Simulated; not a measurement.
The calculation used DFT PBE, scalar-relativistic, plane waves, PAW. Cutoff 420 eV, Γ-centred meshes of about 0.25 Å⁻¹ or finer for metals and 0.3 Å⁻¹ for insulators (2π included), Gaussian smearing. No spin polarisation. Cell and atoms relax within the symmetry of the start, first on a coarse mesh.

One candidate of a structure search for CaHCl was built on the sites of a database cell of AlBW (Cmcm), with a guessed size:

```cif
data_structure
_symmetry_space_group_name_H-M 'Cmcm'
_symmetry_Int_Tables_number 63
_cell_length_a 3.6562
_cell_length_b 15.8803
_cell_length_c 3.5424
_cell_angle_alpha 90.000
_cell_angle_beta 90.000
_cell_angle_gamma 90.000
_cell_volume 205.68
loop_
_atom_site_label
_atom_site_type_symbol
_atom_site_symmetry_multiplicity
_atom_site_Wyckoff_symbol
_atom_site_fract_x
_atom_site_fract_y
_atom_site_fract_z
_atom_site_occupancy
Ca1 Ca 4 c 0.00000 0.30058 0.75000 1
H1 H 4 c 0.00000 0.46450 0.75000 1
Cl1 Cl 4 c 0.50000 0.41002 0.25000 1
```

Question: Where does the relaxation end?

Answer: It goes from Cmcm at 17.1 Å³/atom to Cmcm at 20.0 Å³/atom. Conventional cell: a = 4.616 Å, b = 13.752 Å, c = 3.778 Å. Around Ca lie 3 H at 2.14–2.21 Å, 1 Cl at 2.88 Å and 4 Cl at 3.08 Å; H has 3 Ca at 2.14–2.21 Å, 2 H at 2.24 Å and 2 Cl at 2.92 Å; Cl is surrounded by 1 Ca at 2.88 Å, 2 H at 2.92 Å and 4 Ca at 3.08 Å.

```xyz
6
Lattice="2.3081 -6.8760 0.0000 2.3081 6.8760 0.0000 0.0000 0.0000 3.7779" Properties=species:S:1:pos:R:3 pbc="T T T"
Ca    2.3081   -1.6073    0.9445
Ca    2.3081    1.6073    2.8334
H     2.3081    0.6040    0.9445
H     2.3081   -0.6040    2.8334
Cl    2.3081    4.4895    2.8334
Cl    2.3081   -4.4895    0.9445
```

Question: Compare it with the best structure found for CaHCl at this level.

Answer: It lies 133 meV/atom above the lowest cell, into which a cell as deposited in COD also relaxes. Space group P4/nmm (No. 129), tetragonal, a = 3.754 Å, c = 7.583 Å. Ca has 4 H at 2.30 Å and 4 Cl at 2.89 Å; H is surrounded by 4 Ca at 2.30 Å, 4 H at 2.65 Å and 4 Cl at 3.12 Å; Cl is surrounded by 4 Ca at 2.89 Å and 4 H at 3.12 Å. Counting Cl or H atoms around Ca (for each partner element, those within 1.25 times its shortest distance or 1.15 times the sum of covalent radii, where it is the nearest in units of that sum or under 1.3), the guess's end and the lowest cell both have Ca 8. The lowest cell has 17.8 Å³/atom and a gap of 3.90 eV on its mesh, against a gap of 2.90 eV for the guess's end.

No dispersion correction is applied, so the spacing and binding between layers, chains or molecules are poorly described (P4/nmm), and this can change margins and order among such cells. Kohn–Sham gaps at this level usually fall short of measured ones. With hydrogen, zero-point motion can shift such differences by 10 meV/atom or more. The guess's end is held by its symmetry and can be a saddle point. Forms with larger cells weren't tried and may lie lower. Some types were kept out of the candidates beforehand, so the set may lack a known form.

Cost: 5 of the runs behind this (PBE cell relaxation; inputs of 6 atoms) took 24 to 50 s of wall time each (median 42 s), on one thread of Arm Neoverse V2. Launch command: `dft run input.yaml --threads 1 --pin off --max-ram 2560MiB --backend cpu --events-out ev --progress --plain --runs-dir out`. The hosts were shared, and the program was a development build.
